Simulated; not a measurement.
PtS:

```
CELL_PARAMETERS angstrom
3.49446 0.00000 0.00000
0.00000 3.49446 0.00000
0.00000 0.00000 6.11629
ATOMIC_POSITIONS crystal
Pt 0.00000 0.50000 0.00000
Pt 0.50000 0.00000 0.50000
S 0.00000 0.00000 0.25000
S 0.00000 0.00000 0.75000
```

The cell comes from a database or a generator and needn't be the stable form of this composition.

| Property | Result |
| --- | --- |
| Program | unnamed code |
| Task | relaxation of cell and atoms |
| Functional | PBEsol |
| Potentials or basis | built-in PAW |
| Cutoff | 420 eV (not typed: the program's choice for these potentials) |
| k mesh | 8 × 8 × 5 |
| Occupations | fermi-dirac, width 0.05 eV |
| Spin | no spin polarisation |

At the start: volume 18.67 Å³/atom.

Problem. How do energy, volume and symmetry change on relaxing?

Solution. It ends after 4 steps and the volume is 18.32 Å³/atom (-1.9 %); space group P4_2/mmc (No. 131, to 0.05 Å).

Step by step:
| step | energy change (eV) | largest force (eV/Å) | volume (Å³) |
| --- | --- | --- | --- |
| 1 | 0.0000 | 0.0000 | 74.69 |
| 2 | -0.0144 | 0.0000 | 73.13 |
| 3 | -0.0145 | 0.0000 | 73.28 |
| 4 | -0.0141 | 0.0000 | 73.28 |

Final structure:
```
Pt S
1.0
     3.47555    0.00000    0.00000
     0.00000    3.47555    0.00000
     0.00000    0.00000    6.06666
Pt S
2 2
Direct
  0.00000 0.50000 0.00000
  0.50000 0.00000 0.50000
  0.00000 0.00000 0.25000
  0.00000 0.00000 0.75000
```

Caveat: the plane-wave basis is chosen anew once the cell has moved, so the energies of steps on either side of that aren't comparable; the PAW data sets come from PBE, with cores solved anew for the run's functional, which leaves a small shift of forces and pressure.

A run of the PBEsol cell relaxation behind this (4 atoms in its input) took 14 s (wall time) on one thread of Intel Xeon at 2.3 GHz, with a peak memory of 0.41 GiB. The command was `dft run input.yaml --threads 1 --pin off --max-ram 3584MiB --backend cpu --events-out ev --progress --plain --runs-dir out`. The host was shared, and the program was a development build.
